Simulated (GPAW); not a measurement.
# BAs (F-43m) in GPAW: further runs, part 2 of 2

GPAW 26.7.0. The steps go on from the part before.

## 5. Band structure, PBEsol, spin-orbit coupling, no magnetisation

File run.py:

```python
import numpy as np
from ase.dft.bandgap import bandgap
from ase.io import write
from ase.spacegroup import crystal
from ase.units import GPa
from gpaw import GPAW, PW, setup_paths
from gpaw.spinorbit import soc_eigenstates

setup_paths.insert(0, '.')

# As 4c
# B 4a
atoms = crystal(['As', 'B'],
                basis=[[0.25, 0.25, 0.25],
                       [0.0, 0.0, 0.0]],
                spacegroup=216, setting=1,  # F-43m
                cellpar=[4.777, 4.777, 4.777, 90.0, 90.0, 90.0],
                primitive_cell=True)

calc = GPAW(mode=PW(800),
            xc='PBEsol',
            kpts={'size': (8, 8, 8), 'gamma': True},
            occupations={'name': 'fermi-dirac', 'width': 0.05},
            nbands=11,
            convergence={'density': 1e-05, 'energy': 1e-05},
            maxiter=150,
            txt='gpaw.txt')
atoms.calc = calc
energy = atoms.get_potential_energy()
forces = atoms.get_forces()
stress = atoms.get_stress()
calc.write('gs.gpw')
write('result.traj', atoms)
print(f'Energy: {energy:.6f} eV')
print('Forces (eV/A):')
print(forces.round(4))
print('Stress (GPa):', (stress / GPa).round(3))
print('Fermi level:', round(calc.get_fermi_level(), 4), 'eV')
print(f'Gap: {bandgap(calc)[0]:.4f} eV, direct: {bandgap(calc, direct=True)[0]:.4f} eV')

path = atoms.cell.bandpath('GXWKGLUWLK,UX', npoints=80, eps=1e-4)
bs_calc = calc.fixed_density(kpts=path, symmetry='off', nbands=19,
                             convergence={'bands': 'CBM+6.0', 'eigenstates': 1e-6}, txt='bands.txt')
bs = bs_calc.band_structure()
bs.write('bs.json')
print(f'Gap on the path: {bandgap(bs_calc)[0]:.4f} eV')

soc = soc_eigenstates(bs_calc, theta=90, phi=0)
np.savetxt('soc_bands.dat', soc.eigenvalues(), fmt='%.4f')
mesh = soc_eigenstates('gs.gpw', theta=90, phi=0)
np.savetxt('soc_mesh.dat', mesh.eigenvalues(), fmt='%.4f')
print('Fermi level with spin-orbit coupling:', round(mesh.fermi_level, 4), 'eV')
```

Potentials or basis: PAW data sets generated in the run's folder for this functional, pw.

On the command line:

```bash
> gpaw-setup -f PBEsol As B
> OMP_NUM_THREADS=1 python run.py
```

gpaw.txt:

```text
__  _  _
 | _ |_)|_||  |
 |__||  | ||/\| - 26.7.0

Input parameters:
  mode=PW(ecut=800.0),
  convergence={'density': 1e-05, 'energy': 1e-05},
  kpts=MonkhorstPack(size=(8, 8, 8), gamma=True),
  maxiter=150,
  nbands=11,
  occupations=Occupations(name='fermi-dirac', width=0.05),
  xc=XC(name='PBEsol')

Diagonalizing LCAO Hamiltonian
Converting LCAO to pw mode

           As

       B

Atoms  # Å, Bohr magnetons
|   | symbol |        x |        y |        z |    initial magnetic moments |
|---|--------|----------|----------|----------|-----------------------------|
| 0 |     As | 1.194250 | 1.194250 | 1.194250 | ( 0.0000,  0.0000,  0.0000) |
| 1 |      B | 0.000000 | 0.000000 | 0.000000 | ( 0.0000,  0.0000,  0.0000) |

Unit cell  # Å
| periodic |        x |        y |        z |  lengths |    angles |
|----------|----------|----------|----------|----------|-----------|
|      yes | 0.000000 | 2.388500 | 2.388500 | 3.377849 | 60.000000 |
|      yes | 2.388500 | 0.000000 | 2.388500 | 3.377849 | 60.000000 |
|      yes | 2.388500 | 2.388500 | 0.000000 | 3.377849 | 60.000000 |

Number of symmetries: 24
Symmetry operations  # r_c * U_cc + t_c -> r_c
|    | kind |            matrix            |
|----|------|------------------------------|
|  0 |  E   |  1, 0, 0,  0, 1, 0,  0, 0, 1 |
|  1 |  σ   |  1, 0, 0,  0, 0, 1,  0, 1, 0 |
|  2 |  σ   |  1, 0,-1,  0, 1,-1,  0, 0,-1 |
|  3 |  C3  |  1, 0,-1,  0, 0,-1,  0, 1,-1 |
|  4 |  C3  |  1,-1, 0,  0,-1, 1,  0,-1, 0 |
|  5 |  σ   |  1,-1, 0,  0,-1, 0,  0,-1, 1 |
|  6 |  σ   |  0, 1, 0,  1, 0, 0,  0, 0, 1 |
[... 146 lines left out ...]
maximum number of iterations: 150

SCF iterations
|iter     | |      energy | eigst |  dens |
|---------|-|-------------|-------|-------|
|iter:   1| |  -12.844113 | -0.27 |       |
|iter:   2| |  -12.728626 | -2.33 | -0.72 |
|iter:   3| |  -12.261733 | -1.76 | -0.77 |
|iter:   4| |  -12.256722 | -3.20 | -1.47 |
|iter:   5| |  -12.256715 | -4.15 | -1.93 |
|iter:   6| |  -12.256730c| -5.57 | -2.68 |
|iter:   7| |  -12.256730c| -7.35 | -3.72 |
|iter:   8| |  -12.256730c| -7.74c| -4.21 |
|iter:   9| |  -12.256730c| -8.79c| -5.51c|

Converged in 9 steps
Energy contributions relative to reference atoms: (reference = -62125.300425)

Energy contributions:
  Kinetic:          19.922238
  Coulomb:         -17.713818
  Zero:             -0.005571
  External:          0.000000
  Xc:              -14.459579
  Entropy:          -0.000000
  Spinorbit:         0.000000
  ----------------------------
  Free energy:     -12.256730
  Extrapolated:    -12.256730

dipole moment: (-11.482020, -11.482020, -11.482020)  # |e|*Ang

Fermi level: 8.420
Eigenvalues  # (at kpt = [0.000, 0.000, 0.000])
| band index |      eig [eV] | occ [0-2] |
|------------|---------------|-----------|
|          0 |        -7.539 |     2.000 |
|          1 |         7.887 |     2.000 |
|          2 |         7.887 |     2.000 |
|          3 |         7.887 |     2.000 |
|          4 |        11.145 |     0.000 |
|          5 |        11.145 |     0.000 |
|          6 |        11.145 |     0.000 |
|          7 |        12.599 |     0.000 |
|          8 |        17.300 |     0.000 |
|          9 |        20.944 |     0.000 |
|         10 |        20.997 |     0.000 |

Gap: 1.101 eV
Transition (v -> c):
  (s=0, k=0, n=3, [0.00, 0.00, 0.00]) -> (s=0, k=12, n=4, [0.38, 0.38, 0.00])
Direct/indirect transitions are different
Direct gap: 3.257 eV
Transition at: (s=0, k=0, n=3, [0.00, 0.00, 0.00])

Forces  # eV/Ang
|       x |        y |        z |
|---------|----------|----------|
| 0.00000 | -0.00000 |  0.00000 |  # As   0
| 0.00000 |  0.00000 | -0.00000 |  # B    1

Stress tensor  # eV/Ang^3
|         x |         y |         z |
|-----------|-----------|-----------|
|  0.001745 | -0.000000 | -0.000000 |
| -0.000000 |  0.001745 | -0.000000 |
| -0.000000 | -0.000000 |  0.001745 |

# Writing to gs.gpw (mode='')
```

bands.txt:

```text
Diagonalizing LCAO Hamiltonian
Converting LCAO to pw mode
convergence criteria:
- Maximum integral of absolute [eigenst]ate change: 1e-06 eV^2 / valence electron
maximum number of iterations: 150

SCF iterations
|iter     | |      energy | eigst |  dens |
|---------|-|-------------|-------|-------|
|iter:   1| |             | +0.78 |       |
[... 84 lines left out ...]
         [0.40277778, 0.40277778, 0.69444444],
         [0.38888889, 0.38888889, 0.72222222],
         [0.375     , 0.375     , 0.75      ],
         [0.625     , 0.25      , 0.625     ],
         [0.59375   , 0.1875    , 0.59375   ],
         [0.5625    , 0.125     , 0.5625    ],
         [0.53125   , 0.0625    , 0.53125   ],
         [0.5       , 0.        , 0.5       ]])),
  maxiter=150,
  nbands=19,
  occupations=Occupations(name='fermi-dirac', width=0.05),
  symmetry=Symmetry(point_group=False, time_reversal=False),
  xc=XC(name='PBEsol')
```

What came out:

| Property | Result |
| --- | --- |
| Free energy | -12.2567 eV |
| Pressure | -0.3 GPa |
| Band gap on the k mesh | 1.03 eV, indirect (least direct gap 3.04 eV) |
| Band gap along the path | 1.02 eV, indirect (least direct gap 3.04 eV) |

Levels at the corners of the path, in eV from the valence-band top:
```csv
point,band 6,band 7,band 8,band 9,band 10,band 11
Γ,0.00,0.00,0.00,3.04,3.04,3.26
X,-4.23,-4.10,-4.10,1.25,1.25,1.27
W,-5.54,-5.32,-5.30,5.12,5.13,5.87
K,-6.03,-3.57,-3.57,1.87,1.89,5.41
Γ,0.00,0.00,0.00,3.04,3.04,3.26
L,-1.97,-1.82,-1.82,2.60,2.60,4.63
U,-6.03,-3.57,-3.57,1.87,1.89,5.41
W,-5.54,-5.32,-5.30,5.12,5.13,5.87
L,-1.97,-1.82,-1.82,2.60,2.60,4.63
K,-6.03,-3.57,-3.57,1.87,1.89,5.41
U,-6.03,-3.57,-3.57,1.87,1.89,5.41
X,-4.23,-4.10,-4.10,1.25,1.25,1.27
```

Caveat: spin-orbit coupling was added after a scalar SCF, so levels and gaps hold it while energy, forces, pressure and moments don't; this program's spin-orbit splittings come out too wide for heavy elements.

## 6. Equation of state, BP86+D3(BJ)

File run.py:

```python
from ase.calculators.mixing import SumCalculator
from ase.eos import EquationOfState
from ase.io import Trajectory, read
from ase.units import GPa
from dftd3.ase import DFTD3
from gpaw import GPAW, PW, setup_paths

setup_paths.insert(0, '.')

atoms = read('BAs.cif')

traj = Trajectory('eos.traj', 'w')
volumes, energies = [], []
for x in [0.94, 0.96, 0.98, 1.0, 1.02, 1.04, 1.06]:
    a = atoms.copy()
    a.set_cell(atoms.cell * x**(1 / 3), scale_atoms=True)
    calc = GPAW(mode=PW(800),
                xc='GGA_X_B88+GGA_C_P86',
                kpts={'size': (8, 8, 8), 'gamma': True},
                occupations={'name': 'fermi-dirac', 'width': 0.05},
                nbands=11,
                convergence={'density': 1e-05, 'energy': 1e-05},
                maxiter=150,
                txt=f'eos-{x:.2f}.txt')
    a.calc = SumCalculator([calc, DFTD3(method='bp', damping='d3bj')])
    energies.append(a.get_potential_energy())
    volumes.append(a.get_volume())
    p = -a.get_stress()[:3].mean() / GPa
    calc.write(f'eos-{x:.2f}.gpw')
    traj.write(a)
    print(f'{x:.2f} {volumes[-1]:10.4f} A^3 {energies[-1]:14.6f} eV {p:9.3f} GPa', flush=True)

v0, e0, B = EquationOfState(volumes, energies, eos='birchmurnaghan').fit()
print(f'V0 = {v0:.4f} A^3, E0 = {e0:.6f} eV, B0 = {B / GPa:.2f} GPa')
```

File BAs.cif:

```cif
data_BAs
_cell_length_a 3.37784909
_cell_length_b 3.37784909
_cell_length_c 3.37784909
_cell_angle_alpha 60.00000000
_cell_angle_beta 60.00000000
_cell_angle_gamma 60.00000000
_space_group_name_H-M_alt 'P1'
_space_group_name_Hall 'P 1'
_space_group_IT_number 1
loop_
_space_group_symop_operation_xyz
'x,y,z'
loop_
_atom_site_label
_atom_site_type_symbol
_atom_site_symmetry_multiplicity
_atom_site_Wyckoff_symbol
_atom_site_fract_x
_atom_site_fract_y
_atom_site_fract_z
_atom_site_occupancy
As1 As 1 a 0.7500000000 0.7500000000 0.7500000000 1
B1 B 1 a 0.0000000000 0.0000000000 0.0000000000 1
```

Potentials or basis: PAW data sets generated in the run's folder for this functional, pw.

On the command line:

```bash
> gpaw-setup -f GGA_X_B88+GGA_C_P86 As B
> OMP_NUM_THREADS=1 python run.py
```

The run converged. Its results:

```
Equilibrium volume                      : 13.28 Å³/atom
Bulk modulus                            : 146 GPa
Pressure derivative of the bulk modulus : 4.3
```

Energy against volume, from the lowest point:
| volume (Å³/atom) | energy (meV/atom) |
| --- | --- |
| 12.809 | 8.10 |
| 13.081 | 1.30 |
| 13.354 | 0.00 |
| 13.626 | 3.66 |
| 13.899 | 11.76 |
| 14.171 | 23.85 |
| 14.444 | 39.52 |

## 7. Summary

| task | level | potentials or basis | spin | eigensolver | band path | band points | spin axis theta (degrees) | spin axis phi (degrees) | gap on the mesh (eV) | pressure (GPa) |
| --- | --- | --- | --- | --- | --- | --- | --- | --- | --- | --- |
| band structure | revTPSS | GPAW PAW data sets (gpaw-data 1.2.1), pw | SOC, no magnetisation | davidson | GXWKGLUWLK,UX | 100 | 90 | 45 | 1.03 | 0.5 |
| equation of state | revTPSS | GPAW PAW data sets (gpaw-data 1.2.1), pw | off | davidson | - | - | - | - | - | - |
| band structure | LDA | JTH PAW 2.0, LDA, pw | off | - | GXWKGLUWLK,UX | 100 | - | - | 1.15 | -4.3 |
| band structure | PBEsol | PAW data sets generated in the run's folder for this functional, pw | SOC, no magnetisation | - | GXWKGLUWLK,UX | 80 | 90 | 0 | 1.03 | -0.3 |
| equation of state | BP86+D3(BJ) | PAW data sets generated in the run's folder for this functional, pw | off | - | - | - | - | - | - | - |

Alike in all rows: cell as given; k mesh 8 × 8 × 8; cutoff (eV) 800; smearing fermi-dirac 0.05 eV.

Caveats: spin-orbit coupling was added after a scalar SCF, so levels and gaps hold it while energy, forces, pressure and moments don't (some runs); this program's spin-orbit splittings come out too wide for heavy elements (some runs); the PAW data sets were made with another functional, which shifts forces and pressure a little (some runs); the program truncates these outside data sets (some runs).

Total energies depend on the potentials used, so only differences within one code and one set of settings carry meaning.

## 8. How close it comes

Step 6. Measured bulk modulus of BAs: 148 GPa (quoted in “Basic Physical Properties of Cubic Boron Arsenide”, 2019, arxiv:1911.11281). This calculation gives 146 GPa (-1.6 %). The fit is for a static lattice scaled at fixed shape and fixed fractional positions.
